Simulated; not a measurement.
## TiB2: equation of state with r2SCAN

The system is TiB2.

```
Ti B
1.0
     3.02920    0.00000    0.00000
    -1.51460    2.62336    0.00000
     0.00000    0.00000    3.22840
Ti B
1 2
Cartesian
  0.0000 0.0000 0.0000
  1.5146 0.8745 1.6142
  0.0000 1.7489 1.6142
```

* Program: an electronic-structure code
* Task: equation of state
* Functional: r2SCAN
* Potentials or basis: all-electron LAPW, scalar-relativistic
* Basis error allowed: 0.002 eV/atom
* k mesh: 10 × 10 × 8
* Occupations: fermi-dirac, width 0.05 eV
* Spin: no spin polarisation

The equilibrium volume is 8.51 Å³/atom and the bulk modulus at fixed shape and positions is 263 GPa. The pressure derivative of the bulk modulus is 3.8.

Energy against volume, from the lowest point:
```tsv
volume (Å³/atom)	energy (meV/atom)
8.039	23.67
8.210	9.27
8.381	1.60
8.552	0.00
8.723	3.91
8.894	12.86
9.065	26.34
```

All runs of the series together: 36 s on 2 threads of Arm Neoverse V2, on a shared host.

Caveat: the cell was scaled at fixed shape and fractional positions, which overstates the stiffness of a crystal with free parameters, most of all of layers and chains.
